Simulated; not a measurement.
Below is the output of a Python script on the program, Python API that makes a single point from a YAML input of CaSi2, space group R-3m. Write a script that gives it. Level of theory: PBE, PAW, cutoff 510 eV, 2×2×2 k-points, Gaussian smearing of 0.1 eV.

Input file `input.yaml`:
```yaml
crystal:
  lattice:
    - [1.919131, 1.108011, 5.278513]
    - [-1.919131, 1.108011, 5.278513]
    - [0.0, -2.216021, 5.278513]
  atoms:
    - { symbol: Ca, position: [0.0, 0.0, 0.0] }
    - { symbol: Si, position: [0.80316, 0.80316, 0.80316] }
    - { symbol: Si, position: [0.19684, 0.19684, 0.19684] }
kpoints:
  mp_grid: { grid: [2, 2, 2] }
hamiltonian:
  xc: pbe
scf:
  occupations: { method: gaussian, width: 0.1 }
  mixing: { algorithm: broyden, beta: 0.05, ndim: 16 }
basis:
  ecutwfc: "510 eV"
output:
  stress: true
  eigenvalues: true
```

`python yaml_run.py` gives:
```text
[INFO] free energy      -3088.44910 eV
[INFO] per atom         -1029.48303 eV
[INFO] SCF iterations   12  (converged: True)
gap on the k mesh: withheld (metal, or smearing too wide to tell)
lowest empty less highest filled band, by band count: -0.448 eV
stress xx yy zz yz xz xy (GPa): 3.754 3.754 -1.104 -0.000 -0.000 0.000
P = 21.34 kbar
doubts on the final state: none
warnings: none
```

The script that was run (others could print the same):

`yaml_run.py`:
```python
# -*- coding: utf-8 -*-
"""Run a YAML input for CaSi2 from Python."""

import logging
import sys

import dft
import numpy as np

logging.basicConfig(stream=sys.stdout, format="[%(levelname)s] %(message)s")
log = logging.getLogger("casi2")
log.setLevel(logging.INFO)

planned = dft.Session.from_deck("input.yaml").plan(threads=1, pin="off")
outcome = planned.execute()
summary = outcome.report

log.info(f"free energy      {summary['free_energy_ev']:.5f} eV")
log.info(f"per atom         {summary['free_energy_ev'] / len(outcome.lattice.sites):.5f} eV")
log.info(f"SCF iterations   {summary['n_iterations']}  (converged: {summary['converged']})")

gap = None if "band_edges_ev" not in summary else summary["band_edges_ev"][1] - summary["band_edges_ev"][0]
print("gap on the k mesh:", "withheld (metal, or smearing too wide to tell)" if gap is None else f"{gap:.3f} eV")
print("lowest empty less highest filled band, by band count:", round(summary["gap_by_band_count_ev"], 3), "eV")

# pressure is a third of the trace
sigma = summary["stress_gpa"]
voigt = [sigma[0][0], sigma[1][1], sigma[2][2], sigma[1][2], sigma[0][2], sigma[0][1]]
print("stress xx yy zz yz xz xy (GPa):", " ".join(f"{s:.3f}" for s in voigt))
print("P =", round(10 * float(np.mean(voigt[:3])), 2), "kbar")

print("doubts on the final state:", summary["published_state_doubts"] or "none")
print("warnings:", sorted({n["data"]["kind"] for n in outcome.notices if n["data"].get("severity") in ("warning", "doubt")}) or "none")
```

These settings explore the input space; cutoff and mesh may be short of convergence. For a metal this mesh is far too coarse, so the numbers only illustrate the procedure. A gap by band count of zero or less means overlapping bands, a metal. The structure comes from a database of computed cells and needn't be a stable or known phase. Gaps and levels are Kohn-Sham values on a finite set of k-points. It ran for 0.6 s on 1 thread of Intel(R) Xeon(R) 6975P-C (Granite Rapids) (shared host), peak memory 0.35 GiB.

(A comment or docstring line of the script was reworded after the run, the code is as it ran; lines on the test bed's own set-up are left out of the output.)
